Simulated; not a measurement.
## Pa: the effect of Hubbard term

The system is Pa.

```
Pa
1.0
    -1.96250    1.96250    1.61900
     1.96250   -1.96250    1.61900
     1.96250    1.96250   -1.61900
Pa
1
Direct
  0.00000 0.00000 0.00000
```

Alike in all runs:

```yaml
Program: an electronic-structure code
Task: single point
Functional: PBE
Potentials_or_basis: built-in PAW
Cutoff: "420 eV (not typed: the program's choice for these potentials)"
k_mesh: 11 × 11 × 11
Occupations: fermi-dirac, width 0.05 eV
Spin: no spin polarisation
Hubbard_projectors: ortho-atomic (the default)
Double_counting: fll (the default)
```

Problem. One run gave: pressure 7.5 GPa. Which Hubbard term did it use?
A. none
B. Pa f U = 3 eV
C. Pa f U = 6 eV
D. Pa f U = 2 eV
E. Pa f U = 5 eV

Solution. B.

```csv
Hubbard term,pressure (GPa)
none,-0.9
Pa f U = 2 eV,4.5
Pa f U = 3 eV,7.5
Pa f U = 4 eV,10.6
Pa f U = 5 eV,13.8
Pa f U = 6 eV,17.2
```

Caveats: the magnetic or orbital state may not be the lowest (some runs); U without spin polarisation on a metal has little footing (some runs); the U is typed as a test and isn't derived for this compound (some runs).

Wall time of the runs: PBE single point, 1.3 s; PBE+U single point (5 runs), 4.1 to 4.7 s each. They ran on 2 threads of Arm Neoverse V2. This isn't a like-for-like benchmark. The hosts were shared with other jobs. The program was a development build.
